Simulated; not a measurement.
FeCu:

```
CELL_PARAMETERS angstrom
1.43827 -1.98793 0.00000
1.43827 1.98793 0.00000
0.00000 0.00000 4.13814
ATOMIC_POSITIONS crystal
Cu 0.50000 0.50000 0.50000
Fe 0.00000 0.00000 0.00000
```

The cell comes from a database or a generator and needn't be the stable form of this composition.

Base run:

| Property | Result |
| --- | --- |
| Program | unnamed code |
| Functional | PBE |
| Potentials or basis | built-in PAW |
| Cutoff | 420 eV (not typed: the program's choice for these potentials) |
| k mesh | 11 × 11 × 7 |
| Occupations | fermi-dirac, width 0.05 eV |
| Spin | no spin polarisation |

Its results: band gap on the k mesh none (metal or under the smearing width); pressure -9.3 GPa.

The run is repeated on the same cell with these changes: spin from no spin polarisation to collinear spin, ferrimagnetic start. What comes out?

Band gap on the k mesh none (metal or under the smearing width); pressure 1.0 GPa; net moment -2.56 μB per cell; site moments Cu -0.09; Fe -2.51 μB.

Of two timed runs behind this (PBE single point; inputs of 2 atoms), the shorter needed 2.3 s of wall time and the longer 7.6 s, on 2 threads of Arm Neoverse V1. The hosts were shared, so the times are rough. The program was a development build.
